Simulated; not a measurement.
# How GaN stores the work of compression

Level of theory: DFT r2SCAN, scalar-relativistic, plane waves, PAW. Settings: 500 eV cutoff, 12×12×6 k-mesh, Gaussian smearing of 0.02 eV, no spin polarisation.

Starting point, cell and atoms relaxed:

```yaml
crystal:
  lattice:
    - [3.18310, 0.00000, 0.00000]
    - [-1.59155, 2.75664, 0.00000]
    - [0.00000, 0.00000, 5.18358]
  atoms:
    - { symbol: Ga, position: [0.66667, 0.33333, 0.49911] }
    - { symbol: Ga, position: [0.33333, 0.66667, 0.99911] }
    - { symbol: N, position: [0.66667, 0.33333, 0.87589] }
    - { symbol: N, position: [0.33333, 0.66667, 0.37589] }
```

Cell and atoms were relaxed at each target pressure within the start's symmetry (P6_3mc), at zero temperature; other phases can be more stable under pressure. H = E + PV with P the target; E is the free energy at the smearing used, whose derivative the pressure is, per atom and counted from zero pressure.

```csv
P (GPa),V (Å³/atom),E − E0 (meV),H − H0 (meV)
0,11.371,0.0,0.0
3,11.203,1.6,211.3
8,10.950,10.2,557.0
15,10.644,32.1,1028.6
30,10.102,107.1,1998.7
60,9.315,323.6,3812.0
```

Question: Thermodynamics gives dH/dP = V along a relaxed path. Integrate V over P by the trapezoid rule and compare with the computed enthalpies.

Answer: With 1 eV/Å³ = 160.22 GPa, each step adds the mean volume times ΔP / 160.22:
| P (GPa) | ∫V dP (meV) | H − H0 (meV) | difference (meV) |
| --- | --- | --- | --- |
| 3 | 211.3 | 211.3 | 0.0 |
| 8 | 557.0 | 557.0 | 0.0 |
| 15 | 1028.7 | 1028.6 | 0.1 |
| 30 | 1999.9 | 1998.7 | 1.2 |
| 60 | 3817.8 | 3812.0 | 5.9 |

V(P) curves upward, so the trapezoid rule runs high; integrating a smooth curve through the same points puts that excess at about 6.1 meV at 60 GPa, against the 5.9 meV found.

Question: At 60 GPa, how much of the enthalpy change is stored energy and how much is the PV term?

Answer: E rises by 324 meV/atom and PV is 60 × 9.315 / 160.22 = 3488 meV/atom, so PV makes 92 % of ΔH. So between rival structures at high pressure a small difference in volume can outweigh the difference in energy: 1 % of this volume is worth 34.9 meV/atom at this pressure.

Question: What bulk modulus do the lowest pressures give?

Answer: From the pressures that the runs reached, -2.98 GPa (11.551 Å³) and 3.03 GPa (11.203 Å³), B = −ΔP/Δln V = 6.01 / 0.0306 = 197 GPa, a mean over that range.

Question: The gap is 2.241 eV at -2.98 GPa and 2.455 eV at 3.03 GPa. What pressure coefficient and volume deformation potential follow?

Answer: dE_g/dP = 35.5 meV/GPa, and a_V = dE_g/d ln V = −B dE_g/dP = -6.99 eV. A gap that opens under pressure, with a_V of several eV below zero, is what an s-like antibonding conduction edge gives, since compression pushes it up. If the edges move to other points of the zone within the range, this is a mean of two slopes. Gaps are generalised Kohn–Sham gaps over the whole zone.

Cost: 14 of the runs behind this (inputs of 4 atoms) took 21 to 83 s of wall time each (median 36 s), on one thread of various Arm Neoverse and Intel Xeon processors. Among them: r2SCAN cell relaxation, 52 s. Launch command: `dft run input.yaml --threads 1 --pin off --max-ram 2560MiB --backend cpu --events-out ev --progress --plain --runs-dir out`. The hosts were shared, so the times are rough. The program was a development build.
